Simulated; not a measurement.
Crystal: CuO (Tenorite).

```
Cu O
1.0
     2.34185   -1.71130    0.00000
     2.34185    1.71130    0.00000
    -0.85003    0.00000    5.05787
Cu O
2 2
Direct
  0.50000 0.00000 0.50000
  0.00000 0.50000 0.00000
  0.41840 0.58160 0.75000
  0.58160 0.41840 0.25000
```

* Program: an electronic-structure code
* Task: relaxation of cell and atoms
* Functional: r2SCAN
* Potentials or basis: built-in PAW
* Cutoff: 500 eV (not typed: the program's choice for these potentials)
* k mesh: 10 × 10 × 5
* Occupations: fermi-dirac, width 0.05 eV
* Spin: no spin polarisation
* Hubbard terms: Cu d U = 4 eV

At the start: volume 10.13 Å³/atom.

Question: Where does the relaxation end?

Answer: It ends after 15 steps and the volume is 10.85 Å³/atom (+7.1 %); space group Cccm (No. 66, to 0.05 Å).

Step by step:
| step | energy change (eV) | largest force (eV/Å) | volume (Å³) |
| --- | --- | --- | --- |
| 1 | 0.0000 | 0.1877 | 40.54 |
| 2 | -0.0076 | 0.1610 | 40.86 |
| 3 | -0.0212 | 0.1266 | 41.32 |
| 4 | -0.0315 | 0.0511 | 42.52 |
| 5 | -0.0397 | 0.0278 | 42.79 |
| 6 | -0.0433 | 0.0021 | 42.96 |
| 7 | -0.0436 | 0.0013 | 43.02 |
| 8 | -0.0437 | 0.0008 | 43.06 |
| 9 | -0.0437 | 0.0008 | 43.11 |
| 10 | -0.0507 | 0.0006 | 43.11 |
| 11 | -0.0516 | 0.0180 | 43.61 |
| 12 | -0.0536 | 0.0005 | 43.38 |
| 13 | -0.0537 | 0.0001 | 43.39 |
| 14 | -0.0538 | 0.0000 | 43.40 |
| 15 | -0.0543 | 0.0001 | 43.40 |

Final structure:
```
Cu O
1.0
     2.06010   -2.04206    0.15593
     2.06010    2.04206    0.15593
    -0.41098    0.00000    5.12742
Cu O
2 2
Cartesian
  0.8246 -1.0210 2.6417
  1.0301 1.0210 0.0780
  1.7519 0.0054 4.0015
  1.9574 -0.0054 1.4378
```

Caveat: the plane-wave basis is chosen anew once the cell has moved, so the energies of steps on either side of that aren't comparable; the run has no spin polarisation; U without spin polarisation on a metal has little footing; the PAW data sets come from PBE, with cores solved anew for the run's functional, which leaves a small shift of forces and pressure.

The r2SCAN+U cell relaxation behind this (4 atoms in its input) needed 3.9 min of wall time on 2 threads of Arm Neoverse V2, with a peak memory of 0.7 GiB. Launch command: `dft run input.yaml --threads 2 --pin off --max-ram 5632MiB --backend cpu --events-out ev --progress --plain --runs-dir out`. The host was shared with other jobs. The program was a development build.
